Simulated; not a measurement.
Input and command of a calculation (plane waves; scalar-relativistic PAW potentials unless the input names others):

```yaml
crystal:
  lattice:
    - [3.0130298966, 0.0, 0.0]
    - [-1.5065149483, 2.6093604328, 0.0]
    - [0.0, 0.0, 4.73622486]
  atoms:
    - { symbol: Cu, position: [0.3333333333, 0.6666666667, 0.0216731686] }
    - { symbol: Cu, position: [0.6666666667, 0.3333333333, 0.5216731686] }
    - { symbol: H, position: [0.3333333333, 0.6666666667, 0.3633268314] }
    - { symbol: H, position: [0.6666666667, 0.3333333333, 0.8633268314] }
basis:
  ecutwfc: 420
kpoints:
  mp_grid: { grid: [15, 15, 8] }
hamiltonian:
  xc: pbe
scf:
  max_iter: 60
output:
  forces: true
  eigenvalues: true
  stress: true
```

```bash
dft run input.yaml --threads 1 --pin off --max-ram 1331MiB --backend cpu --events-out ev --progress --plain --runs-dir out
```

Problem. What is wrong with this input?

Solution. The program refuses it, because of no occupation method (scf.occupations: {"method": "gaussian", "width": 0.05} → not typed). With the sound run's settings it is accepted.

Abridged log:
```
Error: YAML parse error: `scf.occupations.method` is required: fixed only where the cell keeps a band gap throughout the run, explicit beside scf.occupations.values (under evaluate: without them), else a smearing such as fermi_dirac (scf.occupations.width is optional; its entry in the input reference gives the default)
```